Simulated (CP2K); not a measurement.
# AlNi under changes of volume

One of the cells (11.956 Å³/atom); the others are scaled copies at fixed shape and fractional positions:

```
CELL_PARAMETERS angstrom
2.88100 0.00000 0.00000
0.00000 2.88100 0.00000
0.00000 0.00000 2.88100
ATOMIC_POSITIONS crystal
Ni 0.50000 0.50000 0.50000
Al 0.00000 0.00000 0.00000
```

| Item | Value |
| --- | --- |
| Program | CP2K 2026.2 |
| Functional | PBE |
| Potentials or basis | GTH_POTENTIALS Ni GTH-PBE-q18; POTENTIAL_UZH Al GTH-PBE-q3; TZVP-MOLOPT-SR-GTH, TZVP-MOLOPT-PBE-GTH basis |
| Density cutoff | 8163 eV |
| k mesh | 9 × 9 × 9 |
| Occupations | fermi-dirac, width 0.05 eV |
| Spin | collinear spin, ferromagnetic start |
| Starting moments | [1.0, 0.0] μB |

| volume (Å³/atom) | energy over the lowest point (meV/atom) | pressure (GPa) |
| --- | --- | --- |
| 11.239 | ? | ? |
| 11.478 | 17.59 | 9.6 |
| 11.717 | 6.34 | 5.6 |
| 11.956 | 0.66 | 2.1 |
| 12.196 | 0.00 | -1.1 |
| 12.435 | 3.85 | -3.9 |
| 12.674 | 11.77 | -6.5 |

Q: What does the run at 11.239 Å³/atom give?

A: Energy over the lowest point 35.03 meV/atom; pressure 13.9 GPa.

Worked out: A Birch-Murnaghan fit of order 3 (a polynomial in V^(-2/3)) to the other rows has its minimum at 12.11 Å³/atom with B0 = V·E''(V) = 159 GPa and B' = 4.3. It gives 35.03 meV/atom at 11.239 Å³/atom, against the run's 35.03, and -dE/dV = 13.9 GPa, against 13.9.

Energies are extrapolated to zero smearing.

Caveats: the basis of atomic orbitals isn't converged, which shifts pressures, moduli and gaps.

Timing: 7 timed runs behind this (PBE single point; inputs of 2 atoms) took 70 s to 1.8 min of wall time each (median 89 s), on 2 threads of Arm Neoverse V2. Launch command: `OMP_NUM_THREADS=2 cp2k.psmp -i alni_eos.inp -o alni_eos.out`. The hosts were shared, so the times are rough.
